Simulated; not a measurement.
Input of a run:

File input.yaml:

```yaml
crystal:
  lattice:
    - [3.92, 0.0, 0.0]
    - [0.0, 3.92, 0.0]
    - [0.0, 0.0, 3.92]
  atoms:
    - { symbol: La, position: [0.008918, -0.000968, 0.003598] }
    - { symbol: Ti, position: [0.48824, 0.488219, 0.491543] }
    - { symbol: O, position: [0.487435, -0.011262, 0.499921] }
    - { symbol: O, position: [-0.000953, 0.510538, 0.498035] }
    - { symbol: O, position: [0.490332, 0.503052, 0.006818] }
hamiltonian:
  xc: pbe
  pseudopotentials: { kind: paw }
kpoints:
  mp_grid: { grid: [7, 7, 7] }
scf:
  occupations: { method: fermi_dirac, width: 0.05 }
output:
  forces: true
  stress: true
  eigenvalues: true
```

Potentials or basis: built-in PAW.

Command:

```sh
$ dft run input.yaml --threads 2 --pin off --max-ram 5120MiB --backend cpu --events-out ev --progress --plain --runs-dir out
```

Problem. Estimate the largest force.

Solution. 1.362 eV/Å.

Problem. What does it give for the pressure?

Solution. 5.7 GPa.

Stress tensor (GPa, compression positive):
```
 5.77  0.04  0.02
 0.04  5.22 -0.03
 0.02 -0.03  6.02
```

Caveat: the pressure holds a Pulay correction of +0.6 GPa for the finite cutoff; an odd number of electrons without spin polarisation forces a metal; a magnetic or distorted state may lie lower; semilocal functionals often make such compounds metallic where correlation or magnetic order opens a gap, which also shifts bond lengths. The run has no spin-orbit coupling, so splittings on La are missing.

The PBE single point behind this (5 atoms in its input) took 15 s of wall time on 2 threads of Intel Xeon at 2.7 GHz, with a peak memory of 0.58 GiB. The host was shared, so the time is rough. The program was a development build.
